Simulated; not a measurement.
# AlCuTe2: what symmetry allows forces and stress to be

```
CELL_PARAMETERS angstrom
-2.94748 2.94748 5.55467
2.94748 -2.94748 5.55467
2.85611 2.85611 -5.55467
ATOMIC_POSITIONS crystal
Al 0.49536 0.49536 0.00000
Al 0.24536 0.74536 0.50000
Cu 0.01161 0.01161 0.00000
Cu 0.76161 0.26161 0.50000
Te 0.34195 0.36574 0.46466
Te 0.62729 0.15108 0.03534
Te 0.90108 0.87729 0.53534
Te 0.11574 0.59195 0.96466
```

The calculation used DFT PBE, scalar-relativistic, plane waves, PAW.

Settings: cutoff 420 eV, Γ-centred mesh 6×6×6 on the computed 8-atom cell, Gaussian smearing of 0.02 eV; no spin polarisation.

This distorted cell has space group Fdd2, with 4 operations.

Question: Without a calculation: in which directions can each atom feel a force?

Answer: A force must be left unchanged by every operation that keeps its atom in place, so it lies in the space that those operations leave fixed. Atoms that the group maps onto each other feel forces of one size.
| atom | site symmetry | operations at the site | equivalent to atom | allowed force (Cartesian) |
| --- | --- | --- | --- | --- |
| Al1 | ..2 | 2 | 1 | along (0.00, 0.00, 1.00) |
| Al2 | ..2 | 2 | 1 | along (0.00, 0.00, 1.00) |
| Cu3 | ..2 | 2 | 3 | along (0.00, 0.00, 1.00) |
| Cu4 | ..2 | 2 | 3 | along (0.00, 0.00, 1.00) |
| Te5 | 1 | 1 | 5 | any direction |
| Te6 | 1 | 1 | 5 | any direction |
| Te7 | 1 | 1 | 5 | any direction |
| Te8 | 1 | 1 | 5 | any direction |

That leaves 5 independent force components of 24, tied by 1 condition that the forces sum to zero, so 4 remain. A relaxation in this cell that keeps the symmetry moves the atoms in these directions alone.

Question: And the stress tensor?

Answer: It must be invariant under the point group, which leaves 3 independent components: yz, xz vanish; xx = yy.

Question: Do the computed values obey this?

Answer: Yes. Forces (eV/Å):
```
Al1  0.000  0.000  1.634
Al2  0.000  0.000  1.634
Cu3  0.000  0.000 -3.356
Cu4  0.000  0.000 -3.356
Te5  0.511  3.324  0.861
Te6 -3.324 -0.511  0.861
Te7 -0.511 -3.324  0.861
Te8  3.324  0.511  0.861
```

Stress (GPa, compression positive, xx yy zz yz xz xy): 18.77 18.77 18.15 0.00 0.00 5.33. The program imposes the same operations on density, forces and stress, so this confirms the analysis and is no independent test of the calculation.

Cost: the PBE single point behind this (8 atoms in its input) needed 55 s (wall time) on one thread (processor not recorded). The program was a development build.
